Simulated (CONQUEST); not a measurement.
# InP (F-43m) in CONQUEST: notebook

One crystal, InP, is run at these levels: PBE, PBE+D2; tasks: single point, relaxation of cell and atoms.

Program: CONQUEST 1.3. These are calculated values, not measurements. Logs are shortened: lines on timing, memory, paths and dates and some standing lists are left out, and cuts for length are marked.

**The experiment to reproduce.**

A printed reference work, data compilation reports, for a bulk crystal of InP at 1.6 K: band gap 1.4236 eV (direct).

The results are compared with them further down.

### 1 The structure

It takes space group F-43m (No. 216, cubic). The conventional cell has a = 5.861 Å, b = 5.861 Å, c = 5.861 Å, α = 90.00°, β = 90.00°, γ = 90.00°. In (site symmetry -43m) has 4 P at 2.54 Å as nearest neighbours. P (site symmetry -43m) has 4 In at 2.54 Å as nearest neighbours.

### 2 Single point, PBE

The input, Conquest_input:

```
IO.Title InP
IO.Coordinates coords.dat
IO.FractionalAtomicCoords T
IO.Iprint 2
IO.Iprint_init 1
General.NumberOfSpecies 2
General.PseudopotentialType hamann
AtomMove.TypeOfRun static
AtomMove.FullStress T
Grid.GridCutoff 120
DM.SolutionMethod diagon
Diag.MPMesh T
Diag.GammaCentred T
Diag.MPMeshX 5
Diag.MPMeshY 5
Diag.MPMeshZ 4
Diag.kT 0.00183747
minE.SCTolerance 1e-6
SC.MaxIters 100
IO.AtomChargeOutput T
%block ChemicalSpeciesLabel
1 114.820 In
2 30.970 P
%endblock
```

The input, coords.dat:

```
    7.8316918409     0.0000000000     0.0000000000
    0.0000000000     7.8316918409     0.0000000000
    0.0000000000     0.0000000000    11.0756848164
4
  0.0000000000   0.0000000000   0.0000000000 1 T T T
  0.5000000000   0.5000000000   0.5000000000 1 T T T
  0.0000000000   0.5000000000   0.2500000000 2 T T T
  0.5000000000   0.0000000000   0.7500000000 2 T T T
```

Potentials or basis: PseudoDojo NC PBE, SZP, grid cutoff 120 Ha.

Started as:

```console
$ Conquest
```

What it wrote:

```text
Simulation cell dimensions:     7.8317 a0 x     7.8317 a0 x    11.0757 a0

      Atomic coordinates (a0)
         Atom         X         Y         Z  Species
            1    0.0000    0.0000    0.0000        1
            2    3.9158    3.9158    5.5378        1
            3    0.0000    3.9158    2.7689        2
            4    3.9158    0.0000    8.3068        2

         Monkhorst-Pack mesh:   5 x   5 x   4 gamma-centred
        This calculation includes non-local pseudopotentials,
         with a maximum core radius of      8.41238623

    Job title: InP
    Job to be run: static calculation

[... 5 lines left out ...]
      Using Fermi-Dirac smearing

    Integration grid size:     40 x   40 x   60

    Integration grid spacing:  0.196 a0 x 0.196 a0 x 0.185 a0

    Number of species:  2
    --------------------------------------------------------
    |   #  mass (au)  Charge (e)  SF Rad (a0)  NSF  Label  |
    --------------------------------------------------------
    |   1    114.820      13.000        8.615   14  In     |
    |   2     30.970       5.000        7.049    9  P      |
    --------------------------------------------------------
          SCF tolerance:                 0.00000100
          SCF iterations:               100

    The functional used will be GGA PBE96

           radial cut-off to be used is taken to be max PAO cut-off radius for this species:    8.412386

           greatest ang. mom. for making density from PAOs:  2

           radial cut-off to be used is taken to be max PAO cut-off radius for this species:    6.725484

           greatest ang. mom. for making density from PAOs:  2
    Minimum blocs/proc is     1500. Maximum blocs/proc is     1500
    set_atom_dens: In set_atomic_density, electrons :      36.000000000000
 matrix_size & matrix_size_padH =           46          46

    Screened ion int: energy:    -110.987824862252 Ha

    new_SC_potl: Starting.  Tolerance:  0.10000E-05

    PulayMixSC: Starting Pulay mixing, A_up =  0.500 A_dn =  0.500
    PulayMixSC: Spin non-polarised calculation.
          Harris-Foulkes Energy            :      -146.754164882597564 Ha
          (TS=0 as O(N) or entropic contribution is negligible)
          DFT Total Energy                 :      -146.684536317352922 Ha
          Total number of electrons        :        36.000000000001187
    PulayMixSC: Pulay iteration     1 residual:              0.27179E-02
          Harris-Foulkes Energy            :      -146.721755350608134 Ha
          GroundState Energy (E-(1/2)TS)   :      -146.721755364190358 Ha
          Free Energy (E-TS)               :      -146.721755377772610 Ha
          DFT Total Energy                 :      -146.720987704708705 Ha
          Total number of electrons        :        36.000019543058350
    PulayMixSC: Pulay iteration     2 residual:              0.87563E-03
          Harris-Foulkes Energy            :      -146.721381202111786 Ha
          GroundState Energy (E-(1/2)TS)   :      -146.721381214044470 Ha
          Free Energy (E-TS)               :      -146.721381225977183 Ha
          DFT Total Energy                 :      -146.721377017667976 Ha
          Total number of electrons        :        36.000028040677456
    PulayMixSC: Pulay iteration     3 residual:              0.41341E-03
          Harris-Foulkes Energy            :      -146.721392425408027 Ha
          GroundState Energy (E-(1/2)TS)   :      -146.721392438177759 Ha
          Free Energy (E-TS)               :      -146.721392450947462 Ha
          DFT Total Energy                 :      -146.721387461668485 Ha
          Total number of electrons        :        36.000035862847383
    PulayMixSC: Pulay iteration     4 residual:              0.48497E-04
          Harris-Foulkes Energy            :      -146.721389071731892 Ha
          GroundState Energy (E-(1/2)TS)   :      -146.721389084049434 Ha
          Free Energy (E-TS)               :      -146.721389096366948 Ha
          DFT Total Energy                 :      -146.721389061879336 Ha
          Total number of electrons        :        36.000036188870617
    PulayMixSC: Pulay iteration     5 residual:              0.15813E-05
          Harris-Foulkes Energy            :      -146.721389067377686 Ha
          GroundState Energy (E-(1/2)TS)   :      -146.721389079651800 Ha
          Free Energy (E-TS)               :      -146.721389091925914 Ha
          DFT Total Energy                 :      -146.721389063774097 Ha
          Total number of electrons        :        36.000036142120059
    PulayMixSC: Pulay iteration     6 residual:              0.10321E-05
          Harris-Foulkes Energy            :      -146.721389065293636 Ha
          GroundState Energy (E-(1/2)TS)   :      -146.721389077580312 Ha
          Free Energy (E-TS)               :      -146.721389089866989 Ha
          DFT Total Energy                 :      -146.721389065290140 Ha
          Total number of electrons        :        36.000036132058376
    PulayMixSC: Pulay iteration     7 residual:              0.11220E-07
    PulayMixSC: Reached SCF tolerance of  0.11220E-07 after      7 iterations
      | Number of electrons      =        36.000036
      |* band energy as 2Tr[K.H] =       -20.256078369039216 Ha
      |  screened ion-ion energy =      -110.987824862251728 Ha
      |  Ha correction           =         1.103056495898975 Ha
      |  XC correction           =       -16.580542376878885 Ha
      | GS Energy as E-(1/2)TS   =      -146.721389077580312 Ha
      | Free Energy as E-TS      =      -146.721389089866989 Ha
      |* Harris-Foulkes energy   =      -146.721389065293636 Ha
      |* DFT total energy        =      -146.721389065290140 Ha
      |  estimated accuracy      =        -0.000000000003496 Ha

    force: Forces on atoms (Ha/a0)
    force:  Atom   X              Y              Z
    force:     1   0.0000000000   0.0000000000   0.0000000000
    force:     2   0.0000000000   0.0000000000   0.0000000000
    force:     3   0.0000000000   0.0000000000   0.0000000000
    force:     4   0.0000000000   0.0000000000   0.0000000000

    force: Maximum force :        0.00000000(Ha/a0) on atom         1 in z direction
    force: Force Residual:        0.00000000 Ha/a0
    force: Total stress:         -6.37574025     0.00000000     0.00000000 GPa
                             0.00000000    -6.37574025     0.00000000
                             0.00000000     0.00000000    -6.23571213
    force: Average pressure:      6.32906421 GPa

    force: Finished force
    get_E_and_F: Change in energy during last step of electronic optimisation:  0.20841E-08

    BIBLIOGRAPHY: Please consider citing the following references in the conquest.bib file

    CONQUEST:         Bowler2002pt, Miyazaki2004, Nakata2020
    Basis:            Bowler2019
    DM:               Bowler:2006xr
    Pseudopotentials: Hamann2013, Bowler2019
    XC functional:    Perdew1996
```

It took 26 s on 1 thread of Intel Xeon Platinum 8559C (Emerald Rapids), shared host; peak memory 0.57 GiB.

Results:

```
Free energy            : -3992.4924 eV
Pressure               : 6.3 GPa
Band gap on the k mesh : 1.08 eV
Mulliken charges       : In +0.59; P -0.59 e
```

Caveat: the atomic basis is small; Mulliken charges move with the basis; the box holds several primitive cells, so bands are folded and the points are those of the box's own zone; spin-orbit coupling is left out, which moves the levels of the heavy elements; the basis of atomic orbitals isn't converged, which shifts pressures, moduli and gaps; the run breaks the cell's symmetry a little.

### 3 Single point, PBE

Conquest_input, as its differences from that of step 2:

```diff
@@ -13,4 +13,4 @@
 Diag.GammaCentred T
-Diag.MPMeshX 5
-Diag.MPMeshY 5
+Diag.MPMeshX 6
+Diag.MPMeshY 6
 Diag.MPMeshZ 4
```

coords.dat is that of step 2.

Potentials or basis: PseudoDojo NC PBE, SZP, grid cutoff 120 Ha.

Started as:

```console
$ Conquest
```

It took 33 s on 1 thread of Intel Xeon Platinum 8559C (Emerald Rapids), shared host; peak memory 0.57 GiB.

The run converged. Its results:

* Free energy: -3992.5073 eV
* Pressure: 6.3 GPa
* Band gap on the k mesh: 1.08 eV
* Mulliken charges: In +0.59; P -0.59 e

Caveat: the atomic basis is small; Mulliken charges move with the basis; spin-orbit coupling is left out, which moves the levels of the heavy elements; the basis of atomic orbitals isn't converged, which shifts pressures, moduli and gaps.

(Part 1 of 2 ends here.)
